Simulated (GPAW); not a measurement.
Here is a GPAW 26.7.0 calculation.

run.py

```python
from ase import Atoms
from ase.filters import FrechetCellFilter
from ase.io import write
from ase.optimize import BFGS
from gpaw import GPAW, PW, setup_paths

setup_paths.insert(0, '.')

atoms = Atoms(['Zn', 'Zn'],
              cell=[[2.67, 0.0, 0.0],
                    [-1.335, 2.3122878281, 0.0],
                    [0.0, 0.0, 4.966]],
              scaled_positions=[[0.6666666667, 0.3333333333, 0.75],
                                [0.3333333333, 0.6666666667, 0.25]],
              pbc=True)

calc = GPAW(mode=PW(600),
            xc='PBEsol',
            kpts={'size': (10, 10, 5), 'gamma': True},
            occupations={'name': 'fermi-dirac', 'width': 0.05},
            nbands=21,
            convergence={'density': 1e-05, 'forces': 0.0001},
            maxiter=150,
            txt='gpaw.txt')
atoms.calc = calc
opt = BFGS(FrechetCellFilter(atoms), trajectory='relax.traj', logfile='-')
done = opt.run(fmax=0.02, steps=60)
calc.write('gs.gpw')
write('result.traj', atoms)
print('Converged:', done)
print('Cell:', atoms.cell.cellpar().round(4))
print('Volume:', round(atoms.get_volume(), 4))
print(atoms.get_scaled_positions().round(5))
```

Potentials or basis: PAW data sets generated in the run's folder for this functional, pw.

Launch:

```bash
$ gpaw-setup -f PBEsol Zn
$ OMP_NUM_THREADS=1 python run.py
```

(1) What does it give for the relaxed volume?

(2) What does it give for the band gap on the k mesh?

(3) Estimate the space group after relaxing (to 0.05 Å).

(4) Predict the relaxed cell.

Results:

(1) 14.18 Å³/atom.

(2) none (metal or under the smearing width).

(3) P6_3/mmc (No. 194).

(4) a = 2.603 Å, b = 2.603 Å, c = 4.832 Å, α = 90.00°, β = 90.00°, γ = 120.00°.

Caveat: the real-space grid changes only in steps as the cell moves.

Run time: the PBEsol cell relaxation behind this (2 atoms in its input) needed 93 s (wall time) on one thread of Arm Neoverse V2. The host was shared, so the time is rough.
